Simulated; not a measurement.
Space group R3m:H (No. 160). a = 6.298 Å, b = 6.298 Å, c = 8.306 Å, α = 90.00°, β = 90.00°, γ = 120.00°
```json
{"atom": "K", "site": "3a", "symmetry": "3m", "x": "0.3333", "y": "0.6667", "z": "0.6577"}
{"atom": "I", "site": "3a", "symmetry": "3m", "x": "0.3333", "y": "0.6667", "z": "0.1715"}
{"atom": "O", "site": "9b", "symmetry": ".m", "x": "0.4832", "y": "0.5168", "z": "0.0697"}
```

Equation of state of this KIO$_{3}$ structure (not necessarily the ground state), with shape and atoms relaxed at each volume where symmetry leaves them free. Theory: DFT PBE, scalar-relativistic, plane waves, PAW.

Settings: cutoff 420 eV, Γ-centred mesh 6×6×6 on the computed 5-atom cell, Gaussian smearing of 0.02 eV; no spin polarisation.

```
V (Å³/atom) E − E(largest V) (meV/atom) P (GPa) gap on mesh (eV)
     16.740                        13.97     3.52              2.02
     17.310                         3.77     2.28              2.17
     17.881                        -2.58     1.33              2.31
     18.452                        -5.94     0.60              2.45
     19.022                        -6.98     0.02              2.59
     19.593                        -6.28    -0.43              2.72
     20.164                        -4.28    -0.76              2.84
     20.925                         0.00    -1.09              2.99
```

Q: Fit a third-order Birch–Murnaghan equation to E(V).

A: V0 = 19.05 Å³/atom, B0 = 16 GPa, B0' = 8.1.

Spin-orbit coupling is left out, which matters for the bands of heavy elements.

Wall-clock times with 5 atoms in the input, where recorded: PBE fixed-volume relaxation (7 runs), 38 to 44 s each; PBE cell relaxation, 64 s. They ran on one thread of Arm Neoverse V2. Launch command: `dft run input.yaml --threads 1 --pin off --max-ram 2560MiB --backend cpu --events-out ev --progress --plain --runs-dir out`. This isn't a like-for-like benchmark. The hosts were shared with other jobs. The program was a development build.
